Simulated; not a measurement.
Run this with the program, Python API and show what comes out.

Script `scf.py`:
```python
import dft as az
from pymatgen.core import Lattice, Structure
from pymatgen.io.ase import AseAtomsAdaptor


def main() -> None:
    pmg_structure = Structure(
        Lattice([[2.7542, 0.0, 0.0], [0.0, 2.7542, 0.0], [0.0, 0.0, 3.214]]),
        ["Zn", "Ni"],
        [
            [0.5, 0.5, 0.5],
            [0.0, 0.0, 0.0],
        ],
    )
    structure = az.Crystal.from_ase(AseAtomsAdaptor.get_atoms(pmg_structure)).moments(Ni=1.5)

    setup = (
        structure.calculation()
        .functional("pbe")
        .pseudopotentials("paw")
        .basis(34 * az.Ry)
        .kpoints(8, 8, 7)
        .occupations("Fermi-Dirac")
        .spin("collinear")
        .band_table()
    )
    def show(event):
        row = event["data"]
        if event["event"] == "scf_iter" and row.get("free_energy_ev") is not None:
            print(f"  iteration {row['iter']:3d}  F = {row['free_energy_ev']:.6f} eV  residual {row['dr2_ev']:.2e}")


    out = setup.session().plan().execute(on_event=show)
    rep = out.report

    n_atoms = len(rep["lattice"]["sites"])
    print("F =", round(rep["free_energy_ev"], 4), "eV for", n_atoms, "atoms")
    print("E(sigma -> 0) =", round(rep["energy_sigma0_ev"], 4), "eV, TS =", round(rep["entropy_ts_ev"], 5), "eV")
    print("closed by", rep["closed_by"], "after", rep["n_iterations"], "iterations")

    fermi = rep["fermi_energy_ev"]
    print("levels less the Fermi level (eV) at the first k-points")
    for k, levels in list(zip(rep["kpoints_frac"], rep["eigenvalues_ev"]))[:6]:
        print("k = ({:.3f}, {:.3f}, {:.3f})".format(*k))
        print("   ", " ".join(f"{e - fermi:.3f}" for e in levels))

    print("site moments (muB):", [round(m, 2) for m in rep["site_moments_mub"]])
    print("electrons up, down:", [round(n, 3) for n in rep["spin_occupation_sums"]])


if __name__ == "__main__":
    main()
```

```console
$ python scf.py
  iteration  12  F = -9159.256932 eV  residual 8.22e-10
RunWarning: the starting moments were not kept: the SCF closed with an absolute magnetisation of 2.9e-6 μB, where they sum to 1.5 μB in size (1 site). That is at most 0.1 of that sum. Measured as dr2_m measures the in/out step, that magnetisation stands 8.5e-12 eV from none, at or under the dr2_threshold of 1.0e-7 eV: it is no larger than a step whose dr2_m would equal this threshold. The system may hold no moment; this SCF shows only that its start led to no more than that. To try another [...]
F = -9159.2569 eV for 2 atoms
E(sigma -> 0) = -9159.242 eV, TS = 0.02993 eV
closed by deck_thresholds after 12 iterations
levels less the Fermi level (eV) at the first k-points
k = (0.000, 0.000, 0.000)
    -102.859 -63.272 -63.251 -63.251 -10.006 -7.583 -7.499 -6.768 -6.768 -6.615 -2.257 -2.084 -0.896 -0.896 -0.707 3.815 9.116 9.116 9.683 14.000
k = (0.000, 0.000, 0.143)
    -102.859 -63.273 -63.251 -63.251 -9.702 -7.557 -7.441 -6.774 -6.774 -6.608 -2.280 -2.203 -0.993 -0.993 -0.716 2.065 9.596 9.596 12.021 14.112
k = (0.000, 0.000, 0.286)
    -102.859 -63.276 -63.251 -63.251 -8.855 -7.498 -7.252 -6.788 -6.788 -6.594 -2.956 -2.334 -1.197 -1.197 -0.734 -0.074 10.935 10.935 14.443 15.526
k = (0.000, 0.000, 0.429)
    -102.859 -63.278 -63.251 -63.251 -7.973 -7.449 -6.798 -6.798 -6.582 -6.575 -4.793 -2.379 -1.349 -1.349 -0.769 -0.750 12.886 12.886 14.884 15.716
k = (0.000, 0.125, 0.000)
    -102.859 -63.272 -63.257 -63.251 -9.681 -7.523 -7.435 -6.820 -6.753 -6.655 -2.222 -2.055 -1.145 -0.906 -0.824 4.435 6.662 9.605 9.818 14.828
k = (0.000, 0.125, 0.143)
    -102.858 -63.273 -63.257 -63.251 -9.385 -7.499 -7.379 -6.826 -6.766 -6.650 -2.248 -2.147 -1.253 -1.007 -0.800 2.595 7.078 10.058 12.243 14.966
site moments (muB): [-0.0, 0.0]
electrons up, down: [15.0, 15.0]
```
(Warnings from the package without file and line, shortened.)

Reading the output:
- Total energies depend on the potentials; only differences at equal settings carry meaning. A total without «per atom» is that of the cell as typed.
- The SCF didn't keep the moments it started from (some shrank, vanished or turned); what is printed is the state reached.
- The levels shown are those of the first spin channel.
- For a metal this k-point mesh is coarse: on a finer one energies can move by several to tens of meV an atom and pressures by half a GPa or more, differences at one mesh by less.
- The starting cell is as deposited in a crystallographic database; the results hold for this polymorph, which needn't be the stable one.
- Levels are Kohn-Sham eigenvalues on this mesh.

(Lines on the test bed's own set-up are left out of the output.)

Timing: of two timed runs behind this (inputs of 2 atoms), the shorter needed 3.9 s of wall time and the longer 4.8 s, on one thread (processor not recorded). The program was a development build.
